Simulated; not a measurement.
# HfTc (Pm-3m): equation of state

Aim: energy against volume of HfTc in PBE, for its equilibrium volume and stiffness.

All numbers are computed with an electronic-structure code; they aren't measurements. Logs are shortened: lines on timing, memory, paths and dates and some standing lists are left out, and cuts for length are marked.

## (1) The structure

It takes space group Pm-3m (No. 221, cubic). Conventional cell: a = 3.270 Å, b = 3.270 Å, c = 3.270 Å, α = 90.00°, β = 90.00°, γ = 90.00°. Hf (site symmetry m-3m) has 8 Tc at 2.83 Å as nearest neighbours. Tc (site symmetry m-3m) has 8 Hf at 2.83 Å as nearest neighbours.

## (2) Single point, PBE, 16.43 Å³/atom (volume scaled by 0.94)

File input.yaml:

```yaml
crystal:
  lattice:
    - [3.2032465755, 0.0, 0.0]
    - [0.0, 3.2032465755, 0.0]
    - [0.0, 0.0, 3.2032465755]
  atoms:
    - { symbol: Hf, position: [0.0, 0.0, 0.0] }
    - { symbol: Tc, position: [0.5, 0.5, 0.5] }
hamiltonian:
  xc: pbe
  pseudopotentials: { kind: paw }
kpoints:
  mp_grid: { grid: [8, 8, 8] }
scf:
  occupations: { method: fermi_dirac, width: 0.05 }
output:
  forces: true
  stress: true
  eigenvalues: true
```

Potentials or basis: built-in PAW earlier set.

Command:

```
$ dft run input.yaml --threads 2 --pin off --max-ram 5120MiB --backend cpu --events-out ev --progress --plain --runs-dir out
```

Output:

```text
Warning: RAYON_NUM_THREADS=2 ignored (pool sized by the plan → 2); use --threads N
Engine: dft, aarch64-unknown-linux-gnu
Pseudopotentials: kind: paw
Pseudopotential: Hf, paw, valence charge 26, recommended cutoff 420 eV (normal), Hf.paw
Pseudopotential: Tc, paw, valence charge 15, recommended cutoff 500 eV (normal), Tc.paw
Functional definition: PBE
  parameter kappa = 0.804
  parameter beta = 0.06672455060314922
  exchange = pbe_x(kappa = kappa, mu = beta*pi^2/3)
  correlation = pbe_c(beta = beta)
Crystal: 2 atoms, lattice volume = 32.868 Å³
Basis set: ecut = 500 eV, 847 PW (Γ), exchange–correlation on 48×48×48 points (8 copies of the dense FFT grid, shifted against one another)
Bands: 25, of which v1, the nominal top of the filled ones, is band 21 counted from 1 (20 counted from 0)
Symmetry: 48 space group operations
Space group: Pm-3m (ITA 221), of the structure as read, at distance tolerance 3.2e-5 Å
k-points: 35 of 512
Non-local potential: Hf, projectors of the file, l = 0: 3, l = 1: 2, l = 2: 2, l = 3: 3
Non-local potential: Tc, projectors of the file, l = 0: 3, l = 1: 3, l = 2: 2, l = 3: 2
PAW form: soft (Blöchl's): semilocal exchange-correlation on the pseudo side does not see the compensation charge
PAW one-centre angular grid: Hf, 590 points (default); XC on 64 Gauss nodes
PAW one-centre angular grid: Tc, 590 points (default); XC on 64 Gauss nodes
Initial density: superposition of atomic densities (chi_scale 0.1, normalization cell, long waves kept (reshape's long-wave potential 0.00 eV rms))
Initial wavefunctions: pseudopotential atomic-orbital guess
Functional: x = pbe(κ = 0.804, μ = 0.2195149727645171), c = pbe(β = 0.06672455060314922)
SCF iter   1: F=—  HF=-21120.775445 eV  |F-HF|=—  |Δ(HF+E_count)|=         —  Δρ=9.03e-2  dr2=3.49e0  ethr=3.10e-3  ⟨swp⟩=4.6  Hψ=3100  notcnv=0
preconditioner: auto → Kerker (q_TF=auto, 2.831 Å⁻¹)  [metal: Δε(μ)=0.075 eV  Ē_g=19.015 eV  σ=0.050 eV  W_gap=0.34  n_scr=18 (ndim 8)  ℏωp=39.4 eV  f_vac=0.000  D(μ)=1.40/eV (n_scr^D=6)]
SCF iter   2: F=—  HF=-21120.317812 eV  |F-HF|=—  |Δ(HF+E_count)|=   4.58e-1  Δρ=4.46e-2  dr2=7.57e-1  ethr=3.10e-3  ⟨swp⟩=2.0  Hψ=1297  notcnv=0
SCF iter   3: F=—  HF=-21120.204330 eV  |F-HF|=—  |Δ(HF+E_count)|=   1.13e-1  Δρ=6.05e-3  dr2=6.50e-3  ethr=1.85e-3  ⟨swp⟩=2.0  Hψ=1207  notcnv=0
SCF iter   4: F=—  HF=-21120.207707 eV  |F-HF|=—  |Δ(HF+E_count)|=   3.38e-3  Δρ=3.49e-3  dr2=3.28e-3  ethr=1.58e-5  ⟨swp⟩=2.4  Hψ=1913  notcnv=0  defer=2
SCF iter   5: F=—  HF=-21120.203148 eV  |F-HF|=—  |Δ(HF+E_count)|=   4.56e-3  Δρ=1.14e-3  dr2=3.90e-4  ethr=8.00e-6  ⟨swp⟩=2.1  Hψ=1552  notcnv=0  defer=2
SCF iter   6: F=—  HF=-21120.203054 eV  |F-HF|=—  |Δ(HF+E_count)|=   9.36e-5  Δρ=4.07e-4  dr2=8.05e-5  ethr=9.52e-7  ⟨swp⟩=2.0  Hψ=1559  notcnv=0  defer=2
SCF iter   7: F=—  HF=-21120.203022 eV  |F-HF|=—  |Δ(HF+E_count)|=   3.25e-5  Δρ=5.98e-5  dr2=1.26e-6  ethr=1.96e-7  ⟨swp⟩=3.0  Hψ=1567  notcnv=0  defer=2
SCF iter   8: F=-21120.203021 eV  HF=-21120.203021 eV  |F-HF|=4.83e-8  |Δ(HF+E_count)|=   1.03e-6  Δρ=1.28e-5  dr2=7.15e-8  ethr=2.44e-10  ⟨swp⟩=3.6  Hψ=3770  notcnv=0
the search or the solves at the SCF's close seem to have found levels that the self-consistency loop had missed (the run counts 1). By its estimate they hold under 1e-12 electrons; where the run keeps them, the occupations were computed again with them
SCF 1 converged in 8 iterations: F = -21120.203021 eV  dr2 = 7.15e-8
SCF converged after 8 iterations
Free energy (F): -21120.203021 eV
Harris-Foulkes:  -21120.203021 eV  (|F-HF|=4.83e-8)
Internal energy: -21120.187786 eV  (E = F + TS)
E sigma→0 (E₀):  -21120.195403 eV
Entropy (-TS):   -0.015235 eV (-7.618 meV/atom)
Fermi energy:    22.912322 eV
--- Per-component energies (eV) ---
  E_band       = 106.810414
  E_kinetic    = 1056.624769
  E_local      = -5909.115873  (includes V_loc(G=0)·N_el)
  E_nonlocal   = -957.134649
  E_hartree    = 2592.119872
  E_xc         = -542.763999
  E_vxc        = -565.343741  (∫ρ·V_xc dr)
  E_paw        = -10208.041163  (= ΣΔE_a)
  E_vpaw       = 1297.537263  (= ΣTr[D̂ρ^β])
  E_aug_tail   = -0.000030  (compensation charges beyond the density's cutoff)
  E_ewald      = -7151.876713
  E_smearing   = -0.015235  (= −TS)
  E_closure    = 0.000000  (closes the sum)
  Σ components = -21120.203021   (vs F -21120.203021, Δ=0.00e0)
--- Forces (eV/Å), atoms counted from 1 ---
  atom   1  Hf    -0.00000000     0.00000000    -0.00000000
  atom   2  Tc     0.00000000    -0.00000000     0.00000000
  max |Σ_I F_I| component: 3.33e-29 eV/Å
--- Stress (GPa, compression-positive) ---
       12.211635       0.000000       0.000000
        0.000000      12.211635       0.000000
        0.000000       0.000000      12.211635
  P = ⅓ Tr σ = 12.2116 GPa (122.116 kbar)
--- Band table (eV; the first three rows and the last of 35) ---
  k-point 0: bands = ["-42.9665", "-37.9000", "-15.0233", "-15.0233", "-15.0233", "-6.4590", "-6.4590", "-6.4590", "12.1529", "12.1529", "12.1529", "12.1690", "12.1690", "12.1690", "12.1791", "15.8113", "18.6859", "18.6859", "22.6242", "22.6242", "22.6242", "26.4121", "26.4121", "29.9747", "29.9747"]
  k-point 1: bands = ["-42.9645", "-37.8983", "-15.0425", "-15.0193", "-15.0193", "-6.5290", "-6.4599", "-6.4599", "12.1482", "12.1548", "12.1548", "12.1616", "12.1700", "12.1700", "12.1762", "16.1707", "18.8667", "18.9684", "22.5825", "22.5825", "22.7408", "25.9339", "26.5644", "28.6393", "28.6393"]
  k-point 2: bands = ["-42.9595", "-37.8942", "-15.0887", "-15.0096", "-15.0096", "-6.6946", "-6.4622", "-6.4622", "12.1371", "12.1450", "12.1555", "12.1555", "12.1694", "12.1762", "12.1762", "17.1594", "19.3900", "19.6480", "22.5149", "22.5149", "23.0542", "24.7740", "26.7776", "26.9400", "26.9400"]
  k-point 34: bands = ["-42.9319", "-37.8501", "-15.1313", "-15.1313", "-15.1313", "-6.8361", "-6.8361", "-6.8361", "12.1492", "12.1492", "12.1492", "12.1517", "12.1843", "12.1843", "12.1843", "21.0641", "21.0641", "21.0641", "22.0097", "22.0097", "22.0097", "24.8701", "24.8701", "30.3172", "30.3172"]
```

Run time: 1.2 s. Hardware: 2 threads of Arm Neoverse V2, shared host; peak memory 0.33 GiB.

Results:

```yaml
Free_energy: -21120.2030 eV
Pressure: 12.2 GPa
Band_gap_on_the_k_mesh: none (metal or under the smearing width)
```

## (3) Single point, PBE, 16.78 Å³/atom (volume scaled by 0.96)

Changes to input.yaml since step 2:

```diff
@@ -2,5 +2,5 @@
   lattice:
-    - [3.2032465755, 0.0, 0.0]
-    - [0.0, 3.2032465755, 0.0]
-    - [0.0, 0.0, 3.2032465755]
+    - [3.2258053932, 0.0, 0.0]
+    - [0.0, 3.2258053932, 0.0]
+    - [0.0, 0.0, 3.2258053932]
   atoms:
@@ -19 +19,5 @@
   eigenvalues: true
+  write_density: true
+  write_potential: true
+  elf: true
+  volumetric_format: npy
```

Potentials or basis: built-in PAW earlier set.

Command:

```
$ dft run input.yaml --threads 2 --pin off --max-ram 5120MiB --backend cpu --events-out ev --progress --plain --runs-dir out
```

Output:

```text
Warning: RAYON_NUM_THREADS=2 ignored (pool sized by the plan → 2); use --threads N
[... 9 set-up lines as earlier in the session ...]
Crystal: 2 atoms, lattice volume = 33.567 Å³
Basis set: ecut = 500 eV, 847 PW (Γ), exchange–correlation on 48×48×48 points (8 copies of the dense FFT grid, shifted against one another)
[... 43 lines left out ...]
  E_closure    = -0.000000  (closes the sum)
  Σ components = -21120.245876   (vs F -21120.245876, Δ=0.00e0)
--- Forces (eV/Å), atoms counted from 1 ---
  atom   1  Hf    -0.00000000     0.00000000     0.00000000
  atom   2  Tc     0.00000000    -0.00000000     0.00000000
  max |Σ_I F_I| component: 4.29e-29 eV/Å
--- Stress (GPa, compression-positive) ---
        7.510351      -0.000000       0.000000
       -0.000000       7.510351       0.000000
        0.000000       0.000000       7.510351
  P = ⅓ Tr σ = 7.5104 GPa (75.104 kbar)
--- Band table (eV; the first three rows and the last of 35) ---
  k-point 0: bands = ["-43.5104", "-38.4953", "-15.5626", "-15.5626", "-15.5626", "-7.0539", "-7.0539", "-7.0539", "11.5541", "11.5541", "11.5541", "11.5684", "11.5684", "11.5684", "11.5790", "15.3382", "18.2853", "18.2853", "22.1084", "22.1084", "22.1084", "25.8174", "25.8174", "29.2841", "29.2841"]
  k-point 1: bands = ["-43.5086", "-38.4937", "-15.5804", "-15.5590", "-15.5590", "-7.1186", "-7.0545", "-7.0545", "11.5499", "11.5558", "11.5558", "11.5616", "11.5694", "11.5694", "11.5764", "15.6886", "18.4619", "18.5558", "22.0667", "22.0667", "22.2214", "25.3575", "25.9621", "27.9866", "27.9866"]
  k-point 2: bands = ["-43.5042", "-38.4899", "-15.6233", "-15.5502", "-15.5502", "-7.2717", "-7.0561", "-7.0561", "11.5400", "11.5461", "11.5565", "11.5565", "11.5702", "11.5754", "11.5754", "16.6555", "18.9730", "19.2021", "21.9975", "21.9975", "22.5251", "24.2368", "26.1509", "26.3330", "26.3330"]
  k-point 34: bands = ["-43.4794", "-38.4499", "-15.6626", "-15.6626", "-15.6626", "-7.4022", "-7.4022", "-7.4022", "11.5499", "11.5499", "11.5499", "11.5533", "11.5833", "11.5833", "11.5833", "20.5501", "20.5501", "20.5501", "21.5017", "21.5017", "21.5017", "24.2829", "24.2829", "29.6292", "29.6292"]
```

Wall time 1.3 s (2 threads of Arm Neoverse V2, shared host); peak memory 0.33 GiB.

Results:

```
Free energy            : -21120.2459 eV
Pressure               : 7.5 GPa
Band gap on the k mesh : none (metal or under the smearing width)
```

## (4) Single point, PBE, 17.13 Å³/atom (volume scaled by 0.98)

File input.yaml:

```yaml
crystal:
  lattice:
    - [3.24805303, 0.0, 0.0]
    - [0.0, 3.24805303, 0.0]
    - [0.0, 0.0, 3.24805303]
  atoms:
    - { symbol: Hf, position: [0.0, 0.0, 0.0] }
    - { symbol: Tc, position: [0.5, 0.5, 0.5] }
hamiltonian:
  xc: pbe
  pseudopotentials: { kind: paw }
kpoints:
  mp_grid: { grid: [8, 8, 8] }
scf:
  occupations: { method: fermi_dirac, width: 0.05 }
output:
  forces: true
  stress: true
  eigenvalues: true
```

Command:

```
$ dft run input.yaml --threads 2 --pin off --max-ram 5120MiB --backend cpu --events-out ev --progress --plain --runs-dir out
```

Run time: 0.97 s. Hardware: 2 threads of Arm Neoverse V2, shared host; peak memory 0.33 GiB.

It converged, with:

```
Free energy            : -21120.2693 eV
Pressure               : 3.3 GPa
Band gap on the k mesh : none (metal or under the smearing width)
```

## (5) Single point, PBE, 17.48 Å³/atom

Changes to input.yaml since step 4:

```diff
@@ -2,5 +2,5 @@
   lattice:
-    - [3.24805303, 0.0, 0.0]
-    - [0.0, 3.24805303, 0.0]
-    - [0.0, 0.0, 3.24805303]
+    - [3.27, 0.0, 0.0]
+    - [0.0, 3.27, 0.0]
+    - [0.0, 0.0, 3.27]
   atoms:
@@ -19 +19,5 @@
   eigenvalues: true
+  write_density: true
+  write_potential: true
+  elf: true
+  volumetric_format: npy
```

Command:

```
$ dft run input.yaml --threads 2 --pin off --max-ram 5120MiB --backend cpu --events-out ev --progress --plain --runs-dir out
```

Wall time 1.3 s (2 threads of Arm Neoverse V2, shared host); peak memory 0.33 GiB.

It converged, with:

```yaml
Free_energy: -21120.2752 eV
Pressure: -0.5 GPa
Band_gap_on_the_k_mesh: none (metal or under the smearing width)
```

## (6) Single point, PBE, 17.83 Å³/atom (volume scaled by 1.02)

Changes to input.yaml since step 5:

```diff
@@ -2,5 +2,5 @@
   lattice:
-    - [3.27, 0.0, 0.0]
-    - [0.0, 3.27, 0.0]
-    - [0.0, 0.0, 3.27]
+    - [3.2916562603, 0.0, 0.0]
+    - [0.0, 3.2916562603, 0.0]
+    - [0.0, 0.0, 3.2916562603]
   atoms:
```

Potentials or basis: built-in PAW earlier set.

Command:

```
$ dft run input.yaml --threads 2 --pin off --max-ram 5120MiB --backend cpu --events-out ev --progress --plain --runs-dir out
```

Run time: 1.6 s. Hardware: 2 threads of Arm Neoverse V2, shared host; peak memory 0.34 GiB.

Results (log left out):

```yaml
Free_energy: -21120.2653 eV
Pressure: -3.9 GPa
Band_gap_on_the_k_mesh: none (metal or under the smearing width)
```

## (7) Single point, PBE, 18.18 Å³/atom (volume scaled by 1.04)

File input.yaml:

```yaml
crystal:
  lattice:
    - [3.3130312505, 0.0, 0.0]
    - [0.0, 3.3130312505, 0.0]
    - [0.0, 0.0, 3.3130312505]
  atoms:
    - { symbol: Hf, position: [0.0, 0.0, 0.0] }
    - { symbol: Tc, position: [0.5, 0.5, 0.5] }
hamiltonian:
  xc: pbe
  pseudopotentials: { kind: paw }
kpoints:
  mp_grid: { grid: [8, 8, 8] }
scf:
  occupations: { method: fermi_dirac, width: 0.05 }
output:
  forces: true
  stress: true
  eigenvalues: true
```

Command:

```
$ dft run input.yaml --threads 2 --pin off --max-ram 5120MiB --backend cpu --events-out ev --progress --plain --runs-dir out
```

Run time: 1.2 s. Hardware: 2 threads of Arm Neoverse V2, shared host; peak memory 0.33 GiB.

The run converged. Its results:

```yaml
Free_energy: -21120.2412 eV
Pressure: -7.1 GPa
Band_gap_on_the_k_mesh: none (metal or under the smearing width)
```

## (8) Single point, PBE, 18.53 Å³/atom (volume scaled by 1.06)

Changes to input.yaml since step 7:

```diff
@@ -2,5 +2,5 @@
   lattice:
-    - [3.3130312505, 0.0, 0.0]
-    - [0.0, 3.3130312505, 0.0]
-    - [0.0, 0.0, 3.3130312505]
+    - [3.3341339293, 0.0, 0.0]
+    - [0.0, 3.3341339293, 0.0]
+    - [0.0, 0.0, 3.3341339293]
   atoms:
```

Command:

```
$ dft run input.yaml --threads 2 --pin off --max-ram 5120MiB --backend cpu --events-out ev --progress --plain --runs-dir out
```

Run time: 1.2 s. Hardware: 2 threads of Arm Neoverse V2, shared host; peak memory 0.33 GiB.

It converged, with:

```yaml
Free_energy: -21120.2041 eV
Pressure: -9.9 GPa
Band_gap_on_the_k_mesh: none (metal or under the smearing width)
```

## (9) Equation of state, PBE

Potentials or basis: built-in PAW.

No new run: the results of the series are fitted here.

Results:

| Item | Value |
| --- | --- |
| Equilibrium volume | 17.43 Å³/atom |
| Bulk modulus | 183 GPa |
| Pressure derivative of the bulk modulus | 4.1 |

Energy against volume, from the lowest point:
| volume (Å³/atom) | energy (meV/atom) |
| --- | --- |
| 16.434 | 36.07 |
| 16.784 | 14.64 |
| 17.133 | 2.95 |
| 17.483 | 0.00 |
| 17.833 | 4.93 |
| 18.182 | 16.99 |
| 18.532 | 35.53 |
